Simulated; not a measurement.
The system is VO2.

```
V O
1.0
     2.93298    0.00000    0.00000
     1.13605    7.27144    0.00000
     1.28528   -0.00142    7.30289
V O
4 8
Cartesian
  2.5254 5.9537 3.5158
  4.0661 3.7692 5.9845
  1.2882 3.5008 1.3184
  2.8289 1.3164 3.7871
  2.5666 4.6100 6.9098
  3.9624 6.8791 2.6753
  2.7877 2.6600 0.3931
  1.3919 0.3909 4.6276
  1.2069 2.1534 2.7788
  2.6041 4.5153 2.1449
  2.7503 2.7547 5.1580
  4.1474 5.1166 4.5241
```

The cell comes from a database or a generator and needn't be the stable form of this composition.

Base run:

```yaml
Program: an electronic-structure code
Functional: PBE
Potentials_or_basis: built-in PAW
Cutoff: "420 eV (not typed: the program's choice for these potentials)"
k_mesh: 9 × 4 × 4
Occupations: gaussian, width 0.015 eV
Spin: collinear spin, ferromagnetic start
Starting_moments: "[2.0, 2.0, 2.0, 2.0, 0.0, 0.0, 0.0, 0.0, 0.0, 0.0, 0.0, 0.0] μB"
```

Its results: band gap on the k mesh none (metal or under the smearing width); pressure -7.0 GPa; net moment 4.00 μB per cell; site moments V +0.83; O -0.03, -0.08 μB; largest force 0.693 eV/Å.

**Question.** The run is repeated on the same cell with these changes: functional from PBE to revPBE; occupations from gaussian, width 0.015 eV to fermi-dirac, width 0.05 eV. What comes out?

**Answer.** Band gap on the k mesh none (metal or under the smearing width); pressure -4.1 GPa; net moment 4.00 μB per cell; site moments V +0.83; O -0.04, -0.09, -0.08 μB; largest force 0.549 eV/Å.

Caveats: semilocal functionals often make such compounds metallic where correlation or magnetic order opens a gap, which also shifts bond lengths; the PAW data sets come from PBE, with cores solved anew for the run's functional, which leaves a small shift of forces and pressure (some runs).

Wall times with 12 atoms in the input: PBE single point, 2.2 min; revPBE band structure, 3 min. They ran on 4 threads of Intel Xeon at 2.5 GHz (Skylake/Cascade Lake). Launch command: `dft run input.yaml --threads 4 --pin off --max-ram 11264MiB --backend cpu --events-out ev --progress --plain --runs-dir out`. Each time covers all that its run computed. The hosts were shared with other jobs. The program was a development build.
